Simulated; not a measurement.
A plane-wave DFT run (scalar-relativistic PAW potentials unless the input names others): input and command.

```yaml
crystal:
  lattice:
    - [4.5484769843, 4.5484769843, -4.5484769843]
    - [-4.5484769843, -4.5484769843, -4.5484769843]
    - [-4.5484769843, 4.5484769843, 4.5484769843]
  atoms:
    - { symbol: "Y", position: [0.25, 0.0, 0.75], spin: 0.2 }
    - { symbol: Ga, position: [0.5056011685, 0.7483765288, 0.75] }
    - { symbol: Ga, position: [0.75, 0.5, 0.75] }
    - { symbol: Ga, position: [0.75, 0.0, 0.25] }
    - { symbol: Ga, position: [-0.0016234712, 1.0, 0.0056011685] }
    - { symbol: Ga, position: [0.25, 0.7483765288, 0.0056011685] }
    - { symbol: Ga, position: [0.5016234712, 0.5072246397, 0.0016234712] }
    - { symbol: Ga, position: [0.7572246397, 0.2516234712, 0.0016234712] }
    - { symbol: Ga, position: [-0.0016234712, 0.2556011685, 0.75] }
    - { symbol: Ga, position: [0.5056011685, 0.0, 0.4983765288] }
    - { symbol: Ga, position: [0.7427753603, 0.7443988315, 0.4943988315] }
    - { symbol: Ga, position: [-0.0056011685, 0.7443988315, 0.2427753603] }
    - { symbol: Ga, position: [0.25, 0.5, 0.25] }
    - { symbol: Ga, position: [0.5016234712, 0.2516234712, 0.2572246397] }
    - { symbol: Ga, position: [-0.0056011685, 0.4927753603, 0.4943988315] }
    - { symbol: Ga, position: [0.25, 0.2556011685, 0.4983765288] }
    - { symbol: "N", position: [0.25, 0.0, 0.027766079], spin: 0.2 }
    - { symbol: "N", position: [0.5012772897, 0.7548526187, 0.0012772897] }
    - { symbol: "N", position: [0.746424671, 0.496424671, -0.0048526187] }
    - { symbol: "N", position: [0.753575329, 0.0, 0.4987227103] }
    - { symbol: "N", position: [-0.0012772897, 0.0, 0.253575329] }
    - { symbol: "N", position: [0.25, 0.7487227103, 0.253575329] }
    - { symbol: "N", position: [0.4951473813, 0.496424671, 0.246424671] }
    - { symbol: "N", position: [0.746424671, 0.2451473813, 0.246424671] }
    - { symbol: "N", position: [0.0048526187, 0.2512772897, 0.0012772897] }
    - { symbol: "N", position: [0.527766079, 0.0, 0.75], spin: 0.2 }
    - { symbol: "N", position: [0.753575329, 0.7487227103, 0.75] }
    - { symbol: "N", position: [-0.027766079, 0.722233921, 0.472233921], spin: 0.2 }
    - { symbol: "N", position: [0.25, 0.503575329, 0.4987227103] }
    - { symbol: "N", position: [0.5012772897, 0.2512772897, 0.5048526187] }
    - { symbol: "N", position: [-0.0012772897, 0.503575329, 0.75] }
    - { symbol: "N", position: [0.25, 0.277766079, 0.75], spin: 0.2 }
  host:
    lattice:
      - [0.0, 2.2742384922, 2.2742384922]
      - [2.2742384922, 0.0, 2.2742384922]
      - [2.2742384922, 2.2742384922, 0.0]
    atoms:
      - { symbol: Ga, position: [0.0, 0.0, 0.0] }
      - { symbol: "N", position: [0.75, 0.75, 0.75] }
total_charge: 1
basis:
  ecutwfc: 420
  xc_grid: 2
kpoints:
  mp_grid: { grid: [2, 2, 2], shift: [0.0, 0.0, 0.0] }
hamiltonian:
  xc: pbe
  hubbard: { sites: [{ species: "Y", l: d, u_eff: 6.0 }], double_counting: fll }
scf:
  occupations: { method: gaussian, width: 0.01 }
output:
  forces: true
  eigenvalues: true
magnetization:
  spin_polarized: true
```

```bash
dft run input.yaml --threads 4 --pin off --max-ram 8192MiB --backend cpu --events-out ev --progress --plain --runs-dir out
```

Abridged log:
```
Basis set: ecut = 420 eV, 7395 PW (Γ), exchange–correlation on 108×108×108 points (8 copies of the dense FFT grid, shifted against one another)
Bands: 175, of which v1, the nominal top of the filled ones, is band 143 counted from 1 (142 counted from 0)
Symmetry: 24 space group operations
k-points: 3 of 8
SCF iter   1: F=—  HF=-66771.143559 eV  |F-HF|=—  |Δ(HF+E_count)|=         —  Δρ=5.73e-2 (↑5.39e-2 ↓5.73e-2) dr2=4.44e1  dr2_m=7.78e-2  M=0.248 μB ∫|m|=0.353 μB  β_m=0.30  ethr=3.10e-3  ⟨swp⟩=5.7  Hψ=3594  notcnv=0  defer=34
spin=Collinear: Resta preconditioning applied to the charge; magnetization (m = ρ↑ − ρ↓) channel mixes plain (no charge-response kernel on spin).
SCF iter   2: F=—  HF=-66762.051318 eV  |F-HF|=—  |Δ(HF+E_count)|=    9.09e0  Δρ=3.27e-2 (↑3.10e-2 ↓3.27e-2) dr2=1.36e1  dr2_m=3.98e-2  M=0.250 μB ∫|m|=0.337 μB  β_m=0.30  ethr=3.10e-3  ⟨swp⟩=2.3  Hψ=1946  notcnv=0  defer=158
SCF iter   3: F=—  HF=-66758.711711 eV  |F-HF|=—  |Δ(HF+E_count)|=    3.34e0  Δρ=1.50e-2 (↑1.50e-2 ↓1.42e-2) dr2=1.88e0  dr2_m=2.05e-2  M=0.250 μB ∫|m|=0.323 μB  β_m=0.30  ethr=3.10e-3  ⟨swp⟩=2.7  Hψ=1736  notcnv=0  defer=158
SCF iter   4: F=—  HF=-66758.387054 eV  |F-HF|=—  |Δ(HF+E_count)|=   3.25e-1  Δρ=3.60e-3 (↑3.26e-3 ↓3.60e-3) dr2=1.17e-1  dr2_m=7.73e-3  M=0.250 μB ∫|m|=0.313 μB  β_m=0.30  ethr=6.60e-4  ⟨swp⟩=2.0  Hψ=2104  notcnv=0  defer=158
SCF iter   5: F=—  HF=-66758.422981 eV  |F-HF|=—  |Δ(HF+E_count)|=   3.59e-2  Δρ=2.81e-3 (↑2.62e-3 ↓2.81e-3) dr2=5.73e-2  dr2_m=4.28e-3  M=0.250 μB ∫|m|=0.306 μB  β_m=0.30  ethr=4.09e-5  ⟨swp⟩=2.0  Hψ=932  notcnv=0  defer=158
SCF iter   6: F=—  HF=-66758.458388 eV  |F-HF|=—  |Δ(HF+E_count)|=   3.54e-2  Δρ=1.22e-3 (↑1.22e-3 ↓1.11e-3) dr2=4.98e-3  dr2_m=2.54e-3  M=0.250 μB ∫|m|=0.300 μB  β_m=0.30  ethr=2.01e-5  ⟨swp⟩=2.8  Hψ=1771  notcnv=0  defer=158
Mixer restart at iter 6: flushing history
spin-set hold released at iteration 6 (site moments contracting): the magnetisation degrees of freedom join the quasi-Newton model from the next iteration; the mixer history was flushed
SCF iter   7: F=—  HF=-66758.462686 eV  |F-HF|=—  |Δ(HF+E_count)|=   4.30e-3  Δρ=9.53e-4 (↑8.91e-4 ↓9.53e-4) dr2=2.64e-3  dr2_m=1.68e-3  M=0.250 μB ∫|m|=0.296 μB  β_m=0.65  ethr=1.75e-6  ⟨swp⟩=2.0  Hψ=1121  notcnv=0  defer=158
SCF iter   8: F=—  HF=-66758.469772 eV  |F-HF|=—  |Δ(HF+E_count)|=   7.09e-3  Δρ=5.22e-4 (↑5.22e-4 ↓4.25e-4) dr2=3.67e-3  dr2_m=7.10e-5  M=0.250 μB ∫|m|=0.286 μB  β_m=0.57  ethr=9.27e-7  ⟨swp⟩=2.5  Hψ=1786  notcnv=0  defer=158
SCF iter   9: F=—  HF=-66758.469690 eV  |F-HF|=—  |Δ(HF+E_count)|=   8.24e-5  Δρ=2.98e-4 (↑8.56e-5 ↓2.98e-4) dr2=6.29e-4  dr2_m=9.08e-5  M=0.250 μB ∫|m|=0.282 μB  β_m=0.67  ethr=9.27e-7  ⟨swp⟩=2.0  Hψ=1441  notcnv=0  defer=158
SCF iter  10: F=—  HF=-66758.469709 eV  |F-HF|=—  |Δ(HF+E_count)|=   1.91e-5  Δρ=5.77e-5 (↑5.12e-5 ↓5.77e-5) dr2=2.55e-5  dr2_m=3.90e-6  M=0.250 μB ∫|m|=0.282 μB  β_m=0.67  ethr=2.21e-7  ⟨swp⟩=2.0  Hψ=1471  notcnv=0  defer=158
SCF iter  11: F=—  HF=-66758.469717 eV  |F-HF|=—  |Δ(HF+E_count)|=   8.59e-6  Δρ=3.16e-5 (↑2.27e-5 ↓3.16e-5) dr2=1.05e-5  dr2_m=3.62e-7  M=0.250 μB ∫|m|=0.282 μB  β_m=0.70  ethr=8.95e-9  ⟨swp⟩=2.0  Hψ=1843  notcnv=0  defer=158
SCF iter  12: F=—  HF=-66758.469719 eV  |F-HF|=—  |Δ(HF+E_count)|=   1.62e-6  Δρ=1.25e-5 (↑1.24e-5 ↓1.25e-5) dr2=2.78e-6  dr2_m=5.48e-8  M=0.250 μB ∫|m|=0.282 μB  β_m=0.73  ethr=3.69e-9  ⟨swp⟩=2.0  Hψ=1633  notcnv=0  defer=158
SCF iter  13: F=—  HF=-66758.469719 eV  |F-HF|=—  |Δ(HF+E_count)|=   6.19e-7  Δρ=8.19e-6 (↑2.40e-6 ↓8.19e-6) dr2=3.59e-7  dr2_m=5.34e-8  M=0.250 μB ∫|m|=0.282 μB  β_m=0.83  ethr=9.74e-10  ⟨swp⟩=2.7  Hψ=1735  notcnv=0  defer=158
SCF iter  14: F=-66758.469720 eV  HF=-66758.469720 eV  |F-HF|=5.34e-9  |Δ(HF+E_count)|=   6.70e-8  Δρ=1.62e-6 (↑7.22e-7 ↓1.62e-6) dr2=2.04e-8  dr2_m=1.89e-9  M=0.250 μB ∫|m|=0.282 μB  β_m=0.92  ethr=3.51e-11  ⟨swp⟩=11.0  Hψ=4695  notcnv=0
SCF iter  15: F=-66758.469720 eV  HF=-66758.469720 eV  |F-HF|=2.91e-11  |Δ(HF+E_count)|=   5.14e-9  Δρ=1.57e-7 (↑1.57e-7 ↓1.53e-7) dr2=3.29e-10  dr2_m=1.79e-11  M=0.250 μB ∫|m|=0.282 μB  ethr=7.15e-12  ⟨swp⟩=1.5  Hψ=2637  notcnv=0
SCF 1 converged in 15 iterations: F = -66758.469720 eV  dr2 = 3.29e-10
SCF converged after 15 iterations
Magnetization: 0.2499 μB (142.6249 up, 142.3751 down)
Absolute magnetization: 0.2831 μB (∫|ρ↑−ρ↓|, with the PAW one-centre terms)
Spin contamination: 0.0001 ħ² per cell (⟨S²⟩ above its minimum at these occupations)
Per-site moments (μB) at R_I (Å): [(0.00333977, 0.90267162), (0.00054118, 0.79660439), (0.00068489, 0.80448940), (0.00068489, 0.80448940), (0.00054118, 0.79660439), (0.00054118, 0.79660439), (0.00054118, 0.79660439), (0.00054118, 0.79660439), (0.00054118, 0.79660439), (0.00054118, 0.79660439), (0.00054118, 0.79660439), (0.00054118, 0.79660439), (0.00068489, 0.80448940), (0.00054118, 0.79660439), (0.00054118, 0.79660439), (0.00054118, 0.79660439), (0.01301458, 0.79660439), (0.01224628, 0.80448940), (0.01224628, 0.80448940), (0.01224628, 0.80448940), (0.01224628, 0.80448940), (0.01224628, 0.8044 ...
Free energy (F): -66758.469720 eV
Harris-Foulkes:  -66758.469720 eV  (|F-HF|=2.91e-11)
Internal energy: -66758.467097 eV  (E = F + TS)
E sigma→0 (E₀):  -66758.468408 eV
Entropy (-TS):   -0.002623 eV (-0.082 meV/atom)
Fermi energy:    9.420956 eV
--- Forces (eV/Å), atoms counted from 1 ---
  atom   1  Y      0.00000000     0.00000000     0.00000000
  atom   2  Ga     0.06158044     0.06158044    -0.07014915
  atom   3  Ga     0.00000000     0.00000000     0.00000000
  atom   4  Ga     0.00000000     0.00000000     0.00000000
  atom   5  Ga    -0.06158044     0.07014915     0.06158044
  atom   6  Ga    -0.07014915     0.06158044     0.06158044
  atom   7  Ga    -0.06158044    -0.07014915    -0.06158044
  atom   8  Ga     0.07014915     0.06158044    -0.06158044
  atom   9  Ga    -0.06158044    -0.06158044    -0.07014915
  atom  10  Ga     0.06158044     0.07014915    -0.06158044
  atom  11  Ga     0.07014915    -0.06158044     0.06158044
  atom  12  Ga     0.06158044    -0.06158044     0.07014915
  atom  13  Ga     0.00000000     0.00000000     0.00000000
  atom  14  Ga    -0.06158044     0.06158044     0.07014915
  atom  15  Ga     0.06158044    -0.07014915     0.06158044
  atom  16  Ga    -0.07014915    -0.06158044    -0.06158044
  atom  17  N     -0.37207956     0.37207956     0.37207956
  atom  18  N     -0.02425912    -0.04497429    -0.02425912
  atom  19  N      0.02425912    -0.02425912     0.04497429
  atom  20  N      0.02425912     0.04497429    -0.02425912
  atom  21  N     -0.02425912     0.04497429     0.02425912
  atom  22  N     -0.04497429     0.02425912     0.02425912
  atom  23  N      0.04497429    -0.02425912     0.02425912
  atom  24  N      0.02425912    -0.04497429     0.02425912
  atom  25  N      0.04497429     0.02425912    -0.02425912
  atom  26  N      0.37207956     0.37207956    -0.37207956
  atom  27  N      0.02425912     0.02425912    -0.04497429
  atom  28  N      0.37207956    -0.37207956     0.37207956
  atom  29  N     -0.04497429    -0.02425912    -0.02425912
  atom  30  N     -0.02425912     0.02425912     0.04497429
  atom  31  N     -0.02425912    -0.02425912    -0.04497429
  atom  32  N     -0.37207956    -0.37207956    -0.37207956
Occupation matrices written to <dir>
```

Apart from outputs, empty bands and the relaxation, which only the reference makes, the input differs from a reference run on usual settings in hamiltonian.hubbard: not typed → {"sites": [{"species": "Y", "l": "d", "u_eff": 6.0}], "double_counting": "fll"}. The reference, at the same geometry, ended its own course with largest force 0.009 eV/Å, no gap on the mesh. This run converged in 15 SCF iterations with an energy at zero smearing 122 meV/atom above the reference's (the Hamiltonian itself differs), largest force 0.644 eV/Å, no gap on the mesh.

It took 15 s on 4 threads of Arm Neoverse V1 (shared host), peak memory 1.6 GiB.